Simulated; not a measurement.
From barrier to diffusion: Mg in AlN

The calculation used an electronic-structure code, DFT PBE, scalar-relativistic, plane waves, PAW. (420 eV cutoff, 2×2×2 k-mesh, Gaussian smearing of 0.02 eV, no spin polarisation)

Host crystal, relaxed:

```cif
data_structure
_symmetry_space_group_name_H-M 'P 1'
_symmetry_Int_Tables_number 1
_cell_length_a 3.1302
_cell_length_b 3.1302
_cell_length_c 5.0180
_cell_angle_alpha 90.000
_cell_angle_beta 90.000
_cell_angle_gamma 120.000
_cell_volume 42.58
loop_
_atom_site_label
_atom_site_type_symbol
_atom_site_fract_x
_atom_site_fract_y
_atom_site_fract_z
_atom_site_occupancy
Al1 Al 0.66667 0.33333 0.49923 1
Al2 Al 0.33333 0.66667 0.99923 1
N1 N 0.66667 0.33333 0.88077 1
N2 N 0.33333 0.66667 0.38077 1
```

In a supercell of 32 host sites, Mg trades places with a neighbouring Al vacancy, moving 3.07 Å. Climbing-image nudged elastic band at fixed cell; the order of the saddle wasn't checked, and the small cell leaves errors of about a tenth of an eV.

```
image path (Å) E − E(0) (eV)
    0      0.00          0.000
    1      0.68          0.400
    2      1.37          0.917
    3      2.05          1.457
    4      2.56          0.964
    5      3.07          0.205
    6      3.58         -0.030
```

Q: What are the barriers forward and back, and what attempt frequency does the shape suggest?

A: Forward 1.46 eV, back 1.49 eV; the ends differ by -0.03 eV, so at 600 K their populations stand as 1 to 1.8. For a sinusoidal profile E_b sin²(πx/l), with the Mg atom alone moving, ν = (1/l)√(E_b/2m) = 5.5×10¹² s⁻¹, within an order of magnitude of the customary 10¹³ s⁻¹; a true prefactor needs the vibrations at the minimum and at the saddle.

Q: With ν = 10¹³ s⁻¹, how often does the exchange happen at 300, 600 and 1000 K once atom and vacancy are neighbours, taking the host as solid throughout? Does that give the diffusivity?

A: k = ν exp(−E_b/k_BT):
| T (K) | k (1/s) | wait (s) |
| --- | --- | --- |
| 300 | 3.3×10⁻¹² | 3.0×10¹¹ |
| 600 | 5.8 | 0.17 |
| 1000 | 4.5×10⁵ | 2.2×10⁻⁶ |

No. The atom can jump only when a vacancy is beside it, so where vacancies are thermal the activation energy of diffusion adds the vacancy's formation energy less any binding to Mg; where doping, quenching or off-stoichiometry fixes their number, it doesn't. And repeated exchanges only swap the two back and forth: Mg gets on when the vacancy moves round it by other jumps, which the correlation factor counts. An error of 0.1 eV in the barrier changes k by a factor of 48 at 300 K and 3.2 at 1000 K.

Cost: 1 run of about 14 core-minutes, on Oxide Virtual Turin-like Processor (Zen 5) (shared hosts).